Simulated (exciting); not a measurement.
## Fe: equation of state with PBEsol

Fe:

```
Fe
1.0
    -1.44300    1.44300    1.44300
     1.44300   -1.44300    1.44300
     1.44300    1.44300   -1.44300
Fe
1
Direct
  0.00000 0.00000 0.00000
```

| Item | Value |
| --- | --- |
| Program | exciting (release sodium) |
| Task | equation of state |
| Functional | PBEsol |
| Potentials or basis | all-electron LAPW+lo, shipped species files, valence relativity iora* |
| rgkmax | 9 |
| k mesh | 13 × 13 × 13 |
| Occupations | fermi-dirac, width 0.05 eV |
| Spin | collinear spin, ferromagnetic start |
| gmaxvr (cutoff of density and potential) | 14 1/bohr |
| lmaxapw (and lmaxmat) | 10 |
| lmaxvr | 8 |
| nempty | 20 |
| Valence relativity | iora* |
| Muffin-tin radii | Fe 2.0 bohr |

The equilibrium volume is outside the volumes run.

Energy against volume, from the lowest point:
```csv
volume (Å³/atom),energy (meV/atom)
11.298,0.00
11.538,16.83
11.778,38.26
12.019,63.93
12.259,92.47
12.499,122.92
12.740,155.38
```

Caveat: the minimum lies near or beyond the end of the volumes run.
